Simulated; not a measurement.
Crystal: Ac.

```
Ac
1.0
     0.00000    2.65550    2.65550
     2.65550    0.00000    2.65550
     2.65550    2.65550    0.00000
Ac
1
Direct
  0.00000 0.00000 0.00000
```

| Property | Result |
| --- | --- |
| Program | unnamed code |
| Task | single point |
| Functional | PBE |
| Potentials or basis | all-electron LAPW, scalar-relativistic |
| Cutoff | 116 eV (chosen from the basis error) |
| Basis error allowed | 0.001 eV/atom |
| k mesh | 9 × 9 × 9 |
| Occupations | fermi-dirac, width 0.05 eV |
| Spin | no spin polarisation |

On this cell: pressure 6.2 GPa; band gap on the k mesh none (metal or under the smearing width).

The same run follows on a disturbed copy (cell strained at random at fixed volume):

```
CELL_PARAMETERS angstrom
-0.04606 2.66445 2.78222
2.51965 -0.00122 2.73737
2.53683 2.63678 -0.01839
ATOMIC_POSITIONS crystal
Ac 0.98796 0.00686 0.99481
```

Task: What changes?

Result: The energy (extrapolated to zero smearing) moves by +16.6 meV/atom; pressure 6.3 GPa; band gap on the k mesh none (metal or under the smearing width).

Stress tensor (GPa, compression positive):
```
 7.59  0.39  0.72
 0.39  6.52 -0.29
 0.72 -0.29  4.88
```

Caveats: spin-orbit coupling is left out, which moves the levels of the heavy elements.

Run times: of two timed runs behind this (PBE single point), the shorter took 0.89 s of wall time and the longer 5.8 s, on 2 threads of AMD EPYC 9R45 (Zen 5). Launch command: `dft run input.yaml --threads 2 --pin off --max-ram 5120MiB --backend cpu --events-out ev --progress --plain --runs-dir out`. The hosts were shared, so the times are rough. The program was a development build.
